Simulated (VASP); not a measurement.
Crystal: SiO2.

```
CELL_PARAMETERS angstrom
5.06052 0.00000 0.00000
-2.53026 4.38254 0.00000
0.00000 0.00000 5.54135
ATOMIC_POSITIONS crystal
Si 0.50000 0.00000 0.00000
Si 0.50000 0.50000 0.66667
Si 0.00000 0.50000 0.33333
O 0.20861 0.79139 0.16667
O 0.20861 0.41721 0.50000
O 0.41721 0.20861 0.83333
O 0.79139 0.20861 0.16667
O 0.79139 0.58279 0.50000
O 0.58279 0.79139 0.83333
```

The cell comes from a database or a generator and needn't be the stable form of this composition.

Base run:

```yaml
Program: VASP 6.6.1
Functional: r2SCAN
Potentials_or_basis: VASP PAW PBE potentials, release 64 (Si, O)
Cutoff: 520 eV
k_mesh: 6 × 6 × 6
Occupations: gaussian, width 0.02 eV
Spin: no spin polarisation
```

Its results: band gap on the k mesh 6.30 eV, indirect (least direct gap 6.49 eV).

**Question.** The run is repeated on the same cell with these changes: functional from r2SCAN to TB-mBJ. What comes out?

**Answer.** Band gap on the k mesh 8.58 eV, indirect (least direct gap 8.74 eV).

Wall time of the runs with 9 atoms in the input: TB-mBJ band structure, 4.9 min; r2SCAN band structure, 9.1 min. They ran on 2 MPI ranks of AMD EPYC 9R14 (Zen 4). Launch command: `mpirun -np 2 vasp_std > vasp.out`. This isn't a like-for-like benchmark. The hosts were shared, so the times are rough.
